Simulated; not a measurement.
A run of the program is set up as follows.

The input input.yaml:

```yaml
crystal:
  lattice:
    - [2.8273666084, 1.6323808724, 2.3183934932]
    - [-2.8273666084, 1.6323808724, 2.3183934932]
    - [0.0, -3.2647617449, 2.3183934932]
  atoms:
    - { symbol: Ba, position: [0.0, 0.0, 0.0] }
    - { symbol: Ti, position: [0.4845, 0.4845, 0.4845] }
    - { symbol: O, position: [0.5086, 0.0175, 0.5086] }
    - { symbol: O, position: [0.0175, 0.5086, 0.5086] }
    - { symbol: O, position: [0.5086, 0.5086, 0.0175] }
kpoints:
  mp_grid: { grid: [7, 7, 7] }
  band_path:
    path:
      - [0.0, 0.0, 0.0]
      - [0.5, 0.0, 0.0]
      - [0.5, 0.4971712123, -0.4971712123]
    npoints: 10
scf:
  occupations: { method: fermi_dirac, width: 0.05 }
hamiltonian:
  xc: r2scan
  pseudopotentials: { kind: all_electron, lapw: { basis_error: 0.002 } }
output:
  forces: true
  stress: true
  eigenvalues: true
```

Potentials or basis: all-electron LAPW, scalar-relativistic.

Run with:

```sh
$ dft run input.yaml --threads 4 --pin off --max-ram 12288MiB --backend cpu --events-out ev --progress --plain --runs-dir out
```

What does it give for the band gap on the k mesh?

2.85 eV, indirect (least direct gap 3.16 eV).

Estimate the pressure.

1.8 GPa.

Predict the band gap along the path.

2.79 eV, indirect (least direct gap 3.15 eV).

Forces in eV/Å, atoms in the order of the input:
```
Ba   0.000  0.000 -0.133
Ti   0.000  0.000  0.089
O    0.032 -0.019  0.015
O   -0.032 -0.019  0.015
O    0.000  0.037  0.015
```

Caveat: spin-orbit coupling is left out, which moves the levels of the heavy elements. r2SCAN opens gaps a little over a GGA but as a rule still falls short of measured ones.

The r2SCAN band structure behind this (5 atoms in its input) needed 41 s of wall time on 4 threads of Arm Neoverse V1, with a peak memory of 0.73 GiB. The host was shared, so the time is rough. The program was a development build.
